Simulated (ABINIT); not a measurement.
# CdI2 (P-3m1) in ABINIT: equation of state

How stiff is CdI2 in PBE, and what volume does it want? The cell is scaled to several volumes.

Program: ABINIT 10.8.3 (patched build). These are calculated values, not measurements. Logs are shortened: lines on timing, memory, paths and dates and some standing lists are left out, and cuts for length are marked. The log counts tension as positive stress, the text compression.

## 1. Starting point

The structure is trigonal, space group P-3m1 (No. 164). The conventional cell has a = 4.244 Å, b = 4.244 Å, c = 6.859 Å, α = 90.00°, β = 90.00°, γ = 120.00°. Around I (site symmetry 3m) lie 3 Cd at 2.99 Å. Cd (site symmetry -3m) has 6 I at 2.99 Å as nearest neighbours.

## 2. Equation of state, PBE

The input, run.abi:

```
# Datasets: one volume each
ndtset 7
getwfk -1
scalecart1 3*0.9795861087
scalecart2 3*0.9864848297
scalecart3 3*0.9932883884
scalecart4 3*1.0000000000
scalecart5 3*1.0066227096
scalecart6 3*1.0131594038
scalecart7 3*1.0196128224

# Pseudopotentials
pp_dirpath "./"
pseudos "I.GGA_PBE-JTH.xml, Cd.GGA_PBE-JTH.xml"

# Structure
acell 3*1.0 Angstrom
rprim
     4.2440000000     0.0000000000     0.0000000000
    -2.1220000000     3.6754118137     0.0000000000
     0.0000000000     0.0000000000     6.8590000000
ntypat 2
znucl 53 48
natom 3
typat 1 1 2
xred
     0.6666666667     0.3333333333     0.7508000000
     0.3333333333     0.6666666667     0.2492000000
     0.0000000000     0.0000000000     0.0000000000

# Plane-wave basis
ecut 22.0
pawecutdg 44.0

# k points
kptopt 1
ngkpt 7 7 4
nshiftk 1
shiftk 0.0 0.0 0.0

# Exchange and correlation
ixc 11

# Bands and occupations
nband 17
occopt 3
tsmear 0.05 eV

# SCF cycle
nstep 100
tolvrs 1.0e-9

# Output
iomode 3
prtwf 1
prtden 0
prteig 0
prtebands 0
prtvol 2
```

Potentials or basis: JTH PAW PBE v2.0.

Launch:

```sh
abinit run.abi > log 2>&1
```

run.abo:

```text
.Version 10.8.3 of ABINIT
 DATASET    1 : space group P-3 m 1 (#164); Bravais hP (primitive hexag.)
================================================================================
 Values of the parameters that define the memory need for DATASET  1.
     intxc =       0    ionmov =       0      iscf =      17    lmnmax =      18
     lnmax =       6     mgfft =      54  mpssoang =       3    mqgrid =    3792
     natom =       3  nloc_mem =       2    nspden =       1   nspinor =       1
    nsppol =       1      nsym =      12    n1xccc =       1    ntypat =       2
    occopt =       3   xclevel =       2
       mpw =        3363          nfft =       69984          nkpt =          28
 PAW method is used; the additional fine FFT grid is defined by:
   mgfftf=        80    nfftf =    184320
================================================================================
================================================================================
[... 71 lines left out ...]
 DATASET    7 : space group P-3 m 1 (#164); Bravais hP (primitive hexag.)
================================================================================
 Values of the parameters that define the memory need for DATASET  7.
     intxc =       0    ionmov =       0      iscf =      17    lmnmax =      18
     lnmax =       6     mgfft =      60  mpssoang =       3    mqgrid =    3947
     natom =       3  nloc_mem =       2    nspden =       1   nspinor =       1
    nsppol =       1      nsym =      12    n1xccc =       1    ntypat =       2
    occopt =       3   xclevel =       2
       mpw =        3791          nfft =       77760          nkpt =          28
 PAW method is used; the additional fine FFT grid is defined by:
   mgfftf=        80    nfftf =    200000
================================================================================
================================================================================

--------------------------------------------------------------------------------
------------- Echo of variables that govern the present computation ------------
--------------------------------------------------------------------------------
 -outvars: echo values of preprocessed input variables --------
            acell      1.8897261259E+00  1.8897261259E+00  1.8897261259E+00 Bohr
              amu      1.26904470E+02  1.12411000E+02
             ecut      2.20000000E+01 Hartree
           getwfk          -1
              ixc          11
           jdtset        1    2    3    4    5    6    7
         kptrlatt        7    0    0      0    7    0      0    0    4
          kptrlen1     5.07881366E+01
          kptrlen2     5.11458114E+01
          kptrlen3     5.14985522E+01
          kptrlen4     5.18465260E+01
          kptrlen5     5.21898905E+01
          kptrlen6     5.25287954E+01
          kptrlen7     5.28633827E+01
            natom           3
            nband          17
[... 90 lines left out ...]
                       0.0000000000E+00  0.0000000000E+00  0.0000000000E+00
            xcart7     4.0886462342E+00  2.3605810040E+00  9.9224569322E+00
                      -7.4342925276E-16  4.7211620080E+00  3.2933887420E+00
                       0.0000000000E+00  0.0000000000E+00  0.0000000000E+00
             xred      6.6666666667E-01  3.3333333333E-01  7.5080000000E-01
                       3.3333333333E-01  6.6666666667E-01  2.4920000000E-01
                       0.0000000000E+00  0.0000000000E+00  0.0000000000E+00
            znucl       53.00000   48.00000

================================================================================

 chkinp: Checking input parameters for consistency, jdtset=   1.

 chkinp: Checking input parameters for consistency, jdtset=   2.
[... 52 lines left out ...]
- pspini: atom type   2  psp file is ./Cd.GGA_PBE-JTH.xml
 Pseudopotential format is: paw10
 basis_size (lnmax)=  6 (lmn_size= 18), orbitals=   0   0   1   1   2   2
 Spheres core radius: rc_sph= 2.50233826
 Shapefunction is BESSEL type: shapef(r,l)=aa(1,l)*jl(q(1,l)*r)+aa(2,l)*jl(q(2,l)*r)
 Radius for shape functions =  2.31074885
 Compensation charge density is not taken into account in XC energy/potential

   4.99463825E+03                                ecore*ucvol(ha*bohr**3)
--------------------------------------------------------------------------------

[... 3773 lines left out ...]
-Cartesian components of stress tensor (GPa)         [Pressure= -5.8293E-02 GPa]
- sigma(1 1)=  8.67232491E-02  sigma(3 2)=  0.00000000E+00
- sigma(2 2)=  8.67232438E-02  sigma(3 1)=  0.00000000E+00
- sigma(3 3)=  1.43323259E-03  sigma(2 1)=  0.00000000E+00

== END DATASET(S) ==============================================================
================================================================================

 -outvars: echo values of variables after computation  --------
            acell      1.8897261259E+00  1.8897261259E+00  1.8897261259E+00 Bohr
           etotal1    -7.0939710519E+01
           etotal2    -7.0941718003E+01
           etotal3    -7.0943255636E+01
           etotal4    -7.0944374062E+01
           etotal5    -7.0945115592E+01
           etotal6    -7.0945525325E+01
           etotal7    -7.0945637590E+01
            fcart1    -6.8547602677E-29  0.0000000000E+00 -1.0103292524E-02
                      -1.1210387715E-44 -3.9575976858E-29  1.0103292524E-02
                       6.8547602677E-29  3.9575976858E-29 -0.0000000000E+00
            fcart2    -9.0757644173E-29  0.0000000000E+00 -7.3693342339E-03
                       1.1344705522E-28  1.1789763816E-28  7.3693342339E-03
                      -2.2689411043E-29 -1.1789763816E-28 -0.0000000000E+00
            fcart3    -6.7601997719E-29 -2.7321022106E-28 -4.8321543029E-03
                       6.7601997719E-29  1.1709009474E-28  4.8321543029E-03
                      -0.0000000000E+00  1.5612012632E-28 -0.0000000000E+00
            fcart4    -1.7906207831E-28 -7.7536154336E-29 -2.5324518467E-03
[... 52 lines left out ...]
           xangst3     2.1077579602E+00  1.2169146257E+00  5.1151741641E+00
                      -5.4800649253E-16  2.4338292514E+00  1.6977908920E+00
                       0.0000000000E+00  0.0000000000E+00  0.0000000000E+00
           xangst4     2.1220000000E+00  1.2251372712E+00  5.1497372000E+00
                      -7.0578891660E-16  2.4502745425E+00  1.7092628000E+00
                       0.0000000000E+00  0.0000000000E+00  0.0000000000E+00
           xangst5     2.1360533898E+00  1.2332509996E+00  5.1838424140E+00
                      -4.7071967067E-16  2.4665019992E+00  1.7205827512E+00
                       0.0000000000E+00  0.0000000000E+00  0.0000000000E+00
           xangst6     2.1499242549E+00  1.2412593473E+00  5.2175046713E+00
                       6.1460859897E-18  2.4825186946E+00  1.7317556794E+00
                       0.0000000000E+00  0.0000000000E+00  0.0000000000E+00
           xangst7     2.1636184091E+00  1.2491656709E+00  5.2507380811E+00
                      -3.9340581821E-16  2.4983313419E+00  1.7427862677E+00
                       0.0000000000E+00  0.0000000000E+00  0.0000000000E+00
             xred      6.6666666667E-01  3.3333333333E-01  7.5080000000E-01
                       3.3333333333E-01  6.6666666667E-01  2.4920000000E-01
                       0.0000000000E+00  0.0000000000E+00  0.0000000000E+00
 Calculation completed.
```

Run time: 6.2 min. Hardware: 1 thread of Intel Xeon Platinum 8375C at 2.90GHz (Ice Lake), shared host; peak memory 0.23 GiB.

Results:

```
Equilibrium volume                        : 37.73 Å³/atom (rough: see the caveat)
Bulk modulus at fixed shape and positions : 29 GPa (rough)
```

Energy against volume, from the lowest point:
```csv
volume (Å³/atom),energy (meV/atom)
33.523,53.76
34.237,35.55
34.950,21.61
35.663,11.46
36.377,4.73
37.090,1.02
37.803,0.00
```

Caveat: pressures at fixed basis lie under the slope of the energies; the minimum lies near or beyond the end of the volumes run; the cell was scaled at fixed shape and fractional positions, which overstates the stiffness of a crystal with free parameters, most of all of layers and chains; this functional lacks dispersion, which binds the layers, so the pressure and a relaxed spacing across them are unreliable.
